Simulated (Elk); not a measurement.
# ZnAg: how far the settings move the result

Aim: repeat a run on ZnAg with other settings (nrmtscf 1, epspot 0.0001) and see what moves. The runs shown use Elk.

Method: DFT, PBE, all-electron APW+lo, Dirac cores, scalar-relativistic bands, in Elk 11.2.3 with local patches.

## (1) The system as given

The structure is cubic, space group Pm-3m (No. 221). The conventional cell has a = 3.156 Å, b = 3.156 Å, c = 3.156 Å, α = 90.00°, β = 90.00°, γ = 90.00°. Zn (site symmetry m-3m) is surrounded by 8 Ag at 2.73 Å. Ag (site symmetry m-3m) has 8 Zn at 2.73 Å as nearest neighbours.

Structure file:

```cif
data_structure
_symmetry_space_group_name_H-M 'P 1'
_symmetry_Int_Tables_number 1
_cell_length_a 5.4664
_cell_length_b 5.4664
_cell_length_c 5.4664
_cell_angle_alpha 109.471
_cell_angle_beta 109.471
_cell_angle_gamma 109.471
_cell_volume 125.74
loop_
_atom_site_label
_atom_site_type_symbol
_atom_site_fract_x
_atom_site_fract_y
_atom_site_fract_z
_atom_site_occupancy
Zn1 Zn 0.50000 0.00000 0.00000 1
Zn2 Zn 0.00000 0.50000 0.00000 1
Zn3 Zn 0.00000 0.00000 0.50000 1
Zn4 Zn 0.50000 0.50000 0.50000 1
Ag1 Ag 0.00000 0.00000 0.00000 1
Ag2 Ag 0.50000 0.50000 0.00000 1
Ag3 Ag 0.50000 0.00000 0.50000 1
Ag4 Ag 0.00000 0.50000 0.50000 1
```

Elk's input and logs are in atomic units (hartree, bohr).

Atoms are numbered in the order of the input: Zn1, Zn2, Zn3, Zn4, Ag5, Ag6, Ag7, Ag8.

## (2) Reference

elk.in

```
tasks
  0
  10

xctype
  20

rgkmax
  7.0

gmaxvr
  12.0

lmaxapw
  8

lmaxo
  6

lmaxi
  3

nrmtscf
  1.5

nempty
  10

epspot
  1e-06

epsengy
  1e-05

maxscl
  120

lradstp
  4

swidth
  0.003

sppath
  './'

avec
  -5.96397564932 5.96397564932 5.96397564932
  5.96397564932 -5.96397564932 5.96397564932
  5.96397564932 5.96397564932 -5.96397564932

atoms
  2
  'Zn.in'
  4
  0.500000000000 0.000000000000 0.000000000000   0.000 0.000 0.000
  0.000000000000 0.500000000000 0.000000000000   0.000 0.000 0.000
  0.000000000000 0.000000000000 0.500000000000   0.000 0.000 0.000
  0.500000000000 0.500000000000 0.500000000000   0.000 0.000 0.000
  'Ag.in'
  4
  0.000000000000 0.000000000000 0.000000000000   0.000 0.000 0.000
  0.500000000000 0.500000000000 0.000000000000   0.000 0.000 0.000
  0.500000000000 0.000000000000 0.500000000000   0.000 0.000 0.000
  0.000000000000 0.500000000000 0.500000000000   0.000 0.000 0.000

ngridk
  6 6 6

wplot
  150 100 1
  -0.45 0.75
```

The species files are Elk's own, with the muffin-tin radius (rmt) typed in their fifth line:

```
Zn.in: 0.365148E-06    2.3500    37.9880    500    : rminsp, rmt, rmaxsp, nrmt
Ag.in: 0.291730E-06    2.5500    45.2731    600    : rminsp, rmt, rmaxsp, nrmt
```

Started as:

```
$ OMP_NUM_THREADS=2 elk
```

The last loop of INFO.OUT:

```text
┌──────────────────┐
│ Loop number : 19 │
└──────────────────┘

Energies :
 Fermi                       :     0.25691126264949
 sum of occupied eigenvalues :     -16847.261654084
 electron kinetic            :      29569.508608533
 core electron kinetic       :      27930.284942891
 Coulomb                     :     -57138.479637442
 Coulomb potential           :     -45263.964365721
 nuclear-nuclear             :     -3716.5199711512
 electron-nuclear            :     -61695.110546942
 Hartree                     :      8273.1508806518
 Madelung                    :     -34506.497454581
 xc potential                :     -1152.8058968959
 exchange                    :     -868.73468928562
 correlation                 :     -15.929573961298
 electron entropic           :    -0.20825446925845E-02
 total energy                :     -28453.637374700

Density of states at Fermi energy :    69.17579502
 (states/Hartree/unit cell)

Estimated indirect band gap :   0.3832092289E-02
 from k-point 12 to k-point 3
Estimated direct band gap   :   0.3742998651E-01
 at k-point 11

Charges :
 core                        :    160.0000000
 valence                     :    148.0000000
 interstitial                :    9.165342827
 muffin-tins (core leakage)
  species : 1 (Zn)
   atom 1                    :    28.79674665     (  0.1077287762E-03)
   atom 2                    :    28.79674665     (  0.1077287762E-03)
   atom 3                    :    28.79674665     (  0.1077287762E-03)
   atom 4                    :    28.79674665     (  0.1077287762E-03)
  species : 2 (Ag)
   atom 1                    :    45.91191765     ( -0.1147236890E-05)
   atom 2                    :    45.91191765     ( -0.1147236890E-05)
   atom 3                    :    45.91191765     ( -0.1147236890E-05)
   atom 4                    :    45.91191765     ( -0.1147236890E-05)
 total in muffin-tins        :    298.8346572
 total calculated charge     :    307.9982569
 total charge                :    308.0000000
 error                       :   0.1743095022E-02

┌──────────────────────────────┐
│ Self-consistent loop stopped │
└──────────────────────────────┘

Warning : core states of species 1 leak from the muffin-tin :   0.1077287762E-03

Wrote STATE.OUT
```

It took 65 s on 2 threads of Arm Neoverse V1, shared host; peak memory 0.16 GiB.

Result: no gap.

## (3) With nrmtscf 1, epspot 0.0001

Edit elk.in of step 2 so:

```diff
@@ -2,3 +2,2 @@
   0
-  10
 
@@ -23,3 +22,3 @@
 nrmtscf
-  1.5
+  1
 
@@ -29,3 +28,3 @@
 epspot
-  1e-06
+  0.0001
 
@@ -68,5 +67 @@
   6 6 6
-
-wplot
-  150 100 1
-  -0.45 0.75
```

The muffin-tin radii in the species files are as before.

Started as:

```
$ OMP_NUM_THREADS=2 elk
```

stdout:

```text
┌─────────────────────────────────┐
│ Elk code version 11.2.3 started │
└─────────────────────────────────┘

Info(readinput): the functional depends on the density's gradient
 twice the muffin-tin radial points are taken where nrmtscf is not given

┌──────────────────┐
│ Current task : 0 │
└──────────────────┘

Info(findsymcrys): atomic basis shift (lattice) :
  0.5000000000       0.000000000       0.000000000
See GEOMETRY.OUT for new atomic positions

[...]

┌──────────────────┐
│ Elk code stopped │
└──────────────────┘
```

INFO.OUT:

```text
┌─────────────────────────┐
│ Elk code version 11.2.3 │
└─────────────────────────┘

All units are atomic (Hartree, Bohr, etc.)

┌─────────────────────────────────────────────────┐
│ Ground-state run starting from atomic densities │
└─────────────────────────────────────────────────┘

Lattice vectors :
  -5.963975649       5.963975649       5.963975649
   5.963975649      -5.963975649       5.963975649
   5.963975649       5.963975649      -5.963975649

Reciprocal lattice vectors :
 -0.1677975542E-16  0.5267614823      0.5267614823
  0.5267614823     -0.1677975542E-16  0.5267614823
  0.5267614823      0.5267614823     -0.1677975542E-16

Unit cell volume      :    848.5307318
Brillouin zone volume :   0.2923290862

Muffin-tin inner radius fraction :   0.1000000000E-01

Nuclei treated as point charges

Species : 1 (Zn)
 parameters loaded from : Zn.in
 name : zinc
 nuclear charge    :   -30.00000000
 electronic charge :    30.00000000
 atomic mass :    119233.3130
 muffin-tin radius :    2.350000000
 number of radial points in muffin-tin :    497
 inner part over the whole radius :   0.9298265235E-02
 number on inner part of muffin-tin    :    349
 approximate nuclear radius :   0.7484757725E-04
 number of mesh points to nuclear radius :    169
 atomic positions (lattice), magnetic fields (Cartesian) :
  1 :   0.00000000  0.00000000  0.00000000    0.00000000  0.00000000  0.00000000
  2 :   0.50000000  0.50000000  0.00000000    0.00000000  0.00000000  0.00000000
  3 :   0.50000000  0.00000000  0.50000000    0.00000000  0.00000000  0.00000000
  4 :   0.00000000  0.50000000  0.50000000    0.00000000  0.00000000  0.00000000

Species : 2 (Ag)
 parameters loaded from : Ag.in
 name : silver
 nuclear charge    :   -47.00000000
 electronic charge :    47.00000000
 atomic mass :    196631.6998
 muffin-tin radius :    2.550000000
 number of radial points in muffin-tin :    597
 inner part over the whole radius :   0.9925017239E-02
 number on inner part of muffin-tin    :    425
 approximate nuclear radius :   0.8648227117E-04
 number of mesh points to nuclear radius :    213
 atomic positions (lattice), magnetic fields (Cartesian) :
  1 :   0.50000000  0.00000000  0.00000000    0.00000000  0.00000000  0.00000000
  2 :   0.00000000  0.50000000  0.00000000    0.00000000  0.00000000  0.00000000
  3 :   0.00000000  0.00000000  0.50000000    0.00000000  0.00000000  0.00000000
  4 :   0.50000000  0.50000000  0.50000000    0.00000000  0.00000000  0.00000000

Total number of atoms per unit cell :    8
Total muffin-tin volume :    495.2699874
 ratio of muffin-tin to unit cell volume :   0.5836794931

Spin treatment :
 spin-unpolarised

Number of Bravais lattice symmetries :   48
Number of crystal symmetries         :  192
Crystal has inversion symmetry
Real symmetric eigensolver will be used

k-point grid :      6     6     6
k-point offset :    0.000000000       0.000000000       0.000000000
k-point set is reduced with full crystal symmetry group
Total number of k-points :       16

Muffin-tin radius times maximum |G+k| :    7.000000000
 using average radius
Maximum |G+k| for APW functions       :    2.857142857
Maximum (1/2)|G+k|²                   :    4.081632653
Maximum |G| for potential and density :    12.00000000
Constant for pseudocharge density :    8
 order of it for each species :   15  15
 order of it for pair densities of each species (exact exchange by exxq0 0: 15) :    9  11
Radial integration step length :    4

G-vector grid sizes :     40    40    40
Number of G-vectors :    24835

Maximum angular momentum used for
 APW functions            :    8
 outer part of muffin-tin :    6
 inner part of muffin-tin :    3

Total nuclear charge    :   -308.0000000
Total core charge       :    160.0000000
Total valence charge    :    148.0000000
Total excess charge     :    0.000000000
Total electronic charge :    308.0000000

Effective Wigner radius, rₛ :   0.8696464933

Number of empty states         :     80
Total number of valence states :    155
Total number of core states    :    160

Third-order local-orbitals added for an l without core states : T
Total number of local-orbitals :    160

Exchange-correlation functional :     20     0     0
 Perdew-Burke-Ernzerhof, Phys. Rev. Lett. 77, 3865 (1996)
 gradient requirement :    1
 generalised gradient approximation (GGA)

Smearing type :    3
 Fermi-Dirac
Smearing width :   0.3000000000E-02
Effective electronic temperature (K) :    947.3250744

Mixing type :    3
 Broyden mixing, J. Phys. A: Math. Gen. 17, L317 (1984)

Kohn-Sham potential initialised from atomic data

┌──────────────────────────────┐
│ Self-consistent loop started │
└──────────────────────────────┘

┌─────────────────┐
│ Loop number : 1 │
└─────────────────┘

Energies :
 Fermi                       :     0.14878707943574
 sum of occupied eigenvalues :     -16868.837345499
 electron kinetic            :      29544.208540602
 core electron kinetic       :      27931.850381056
 Coulomb                     :     -57116.195206203
 Coulomb potential           :     -45287.039654426
 nuclear-nuclear             :     -3716.5199711512
 electron-nuclear            :     -61627.182919259
 Hartree                     :      8227.5076842072
 Madelung                    :     -34472.675378990
 xc potential                :     -1126.0062316751
 exchange                    :     -866.77190674365
 correlation                 :     -15.920854114040
 electron entropic           :    -0.21553087497528E-02
 total energy                :     -28454.681581768

Density of states at Fermi energy :    71.78556029
 (states/Hartree/unit cell)

Estimated indirect band gap :   0.7723924556E-02
 from k-point 12 to k-point 7
Estimated direct band gap   :   0.3517583453E-01
 at k-point 6

Charges :
 core                        :    160.0000000
 valence                     :    148.0000000
 interstitial                :    10.00261881
 muffin-tins (core leakage)
  species : 1 (Zn)
   atom 1                    :    28.79548887     (  0.1094586449E-03)
   atom 2                    :    28.79548887     (  0.1094586449E-03)
   atom 3                    :    28.79548887     (  0.1094586449E-03)
   atom 4                    :    28.79548887     (  0.1094586449E-03)
  species : 2 (Ag)
   atom 1                    :    45.70385643     ( -0.5309503308E-05)
   atom 2                    :    45.70385643     ( -0.5309503308E-05)
   atom 3                    :    45.70385643     ( -0.5309503308E-05)
   atom 4                    :    45.70385643     ( -0.5309503308E-05)
 total in muffin-tins        :    297.9973812
 total calculated charge     :    307.9973007
 total charge                :    308.0000000
 error                       :   0.2699287975E-02

┌─────────────────┐
│ Loop number : 2 │
└─────────────────┘

Energies :
 Fermi                       :     0.14942284958393
 sum of occupied eigenvalues :     -16869.039756715
 electron kinetic            :      29544.676697374
 core electron kinetic       :      27931.646107430
 Coulomb                     :     -57117.031332200
 Coulomb potential           :     -45286.436196401
 nuclear-nuclear             :     -3716.5199711512
 electron-nuclear            :     -61629.466195426
 Hartree                     :      8228.9548343770
 Madelung                    :     -34473.813234000
 xc potential                :     -1127.2802576879
 exchange                    :     -866.83387149249
 correlation                 :     -15.921175751752
 electron entropic           :    -0.21554327465502E-02
 total energy                :     -28455.111837504

Density of states at Fermi energy :    71.80596381
 (states/Hartree/unit cell)

Estimated indirect band gap :   0.7715655509E-02
 from k-point 12 to k-point 7
Estimated direct band gap   :   0.3536224279E-01
 at k-point 6

Charges :
 core                        :    160.0000000
 valence                     :    148.0000000
 interstitial                :    9.979810717
 muffin-tins (core leakage)
  species : 1 (Zn)
   atom 1                    :    28.79431397     (  0.1093318335E-03)
   atom 2                    :    28.79431397     (  0.1093318335E-03)
   atom 3                    :    28.79431397     (  0.1093318335E-03)
   atom 4                    :    28.79431397     (  0.1093318335E-03)
  species : 2 (Ag)
   atom 1                    :    45.71073335     ( -0.5309508889E-05)
   atom 2                    :    45.71073335     ( -0.5309508889E-05)
   atom 3                    :    45.71073335     ( -0.5309508889E-05)
   atom 4                    :    45.71073335     ( -0.5309508889E-05)
 total in muffin-tins        :    298.0201893
 total calculated charge     :    307.9972949
 total charge                :    308.0000000
 error                       :   0.2705109151E-02

RMS change in Kohn-Sham potential (target) :   0.1608589538     (  0.1000000000E-03)
Absolute change in total energy (target)   :   0.4302557362     (  0.1000000000E-04)

[... loops left out ...]

┌──────────────────┐
│ Loop number : 18 │
└──────────────────┘

Energies :
 Fermi                       :     0.25701214273403
 sum of occupied eigenvalues :     -16847.239958629
 electron kinetic            :      29569.519412619
 core electron kinetic       :      27930.290883994
 Coulomb                     :     -57138.489373314
 Coulomb potential           :     -45263.954586412
 nuclear-nuclear             :     -3716.5199711512
 electron-nuclear            :     -61695.142401164
 Hartree                     :      8273.1729990017
 Madelung                    :     -34506.512080107
 xc potential                :     -1152.8047848354
 exchange                    :     -868.73577989955
 correlation                 :     -15.929554569096
 electron entropic           :    -0.20823160238541E-02
 total energy                :     -28453.637377479

Density of states at Fermi energy :    69.16637481
 (states/Hartree/unit cell)

Estimated indirect band gap :   0.3849587606E-02
 from k-point 12 to k-point 3
Estimated direct band gap   :   0.3743400620E-01
 at k-point 11

Charges :
 core                        :    160.0000000
 valence                     :    148.0000000
 interstitial                :    9.165176290
 muffin-tins (core leakage)
  species : 1 (Zn)
   atom 1                    :    28.79653135     (  0.1041941252E-03)
   atom 2                    :    28.79653135     (  0.1041941252E-03)
   atom 3                    :    28.79653135     (  0.1041941252E-03)
   atom 4                    :    28.79653135     (  0.1041941252E-03)
  species : 2 (Ag)
   atom 1                    :    45.91217457     ( -0.5309586651E-05)
   atom 2                    :    45.91217457     ( -0.5309586651E-05)
   atom 3                    :    45.91217457     ( -0.5309586651E-05)
   atom 4                    :    45.91217457     ( -0.5309586651E-05)
 total in muffin-tins        :    298.8348237
 total calculated charge     :    307.9966192
 total charge                :    308.0000000
 error                       :   0.3380842884E-02

RMS change in Kohn-Sham potential (target) :   0.5752899347E-08 (  0.1000000000E-03)
Absolute change in total energy (target)   :   0.5106066965E-05 (  0.1000000000E-04)

Convergence targets achieved

┌──────────────────┐
│ Loop number : 19 │
└──────────────────┘

Energies :
 Fermi                       :     0.25701213781348
 sum of occupied eigenvalues :     -16847.239959945
 electron kinetic            :      29569.519411787
 core electron kinetic       :      27930.290883469
 Coulomb                     :     -57138.489373156
 Coulomb potential           :     -45263.954586258
 nuclear-nuclear             :     -3716.5199711512
 electron-nuclear            :     -61695.142401073
 Hartree                     :      8273.1729990682
 Madelung                    :     -34506.512080027
 xc potential                :     -1152.8047854745
 exchange                    :     -868.73577990111
 correlation                 :     -15.929554568592
 electron entropic           :    -0.20823160215579E-02
 total energy                :     -28453.637378155

Density of states at Fermi energy :    69.16637479
 (states/Hartree/unit cell)

Estimated indirect band gap :   0.3849587596E-02
 from k-point 12 to k-point 3
Estimated direct band gap   :   0.3743400607E-01
 at k-point 11

Charges :
 core                        :    160.0000000
 valence                     :    148.0000000
 interstitial                :    9.165176280
 muffin-tins (core leakage)
  species : 1 (Zn)
   atom 1                    :    28.79653136     (  0.1041941246E-03)
   atom 2                    :    28.79653136     (  0.1041941246E-03)
   atom 3                    :    28.79653136     (  0.1041941246E-03)
   atom 4                    :    28.79653136     (  0.1041941246E-03)
  species : 2 (Ag)
   atom 1                    :    45.91217457     ( -0.5309588097E-05)
   atom 2                    :    45.91217457     ( -0.5309588097E-05)
   atom 3                    :    45.91217457     ( -0.5309588097E-05)
   atom 4                    :    45.91217457     ( -0.5309588097E-05)
 total in muffin-tins        :    298.8348237
 total calculated charge     :    307.9966192
 total charge                :    308.0000000
 error                       :   0.3380843208E-02

┌──────────────────────────────┐
│ Self-consistent loop stopped │
└──────────────────────────────┘

Warning : core states of species 1 leak from the muffin-tin :   0.1041941246E-03

Wrote STATE.OUT
```

It took 32 s on 2 threads of Arm Neoverse V1, shared host; peak memory 0.14 GiB.

Result: no gap.

## (4) Side by side

| run | total energy (Ha) | sphere charge Zn1 (e) | sphere charge Ag5 (e) |
| --- | --- | --- | --- |
| reference (PBE) | -28453.6374 | 28.797 | 45.912 |
| changed (PBE) | -28453.6374 | 28.797 | 45.912 |

## (5) Results

```
                         quantity          value
           change of total energy  -0.0 meV/atom
largest change of a sphere charge  under 0.001 e
                              gap    none → none
```

In words: The total energy moves by -0.0 meV/atom. Sphere charges move by at most 0.001 e. More than one setting changed, so the shift can have more than one cause.
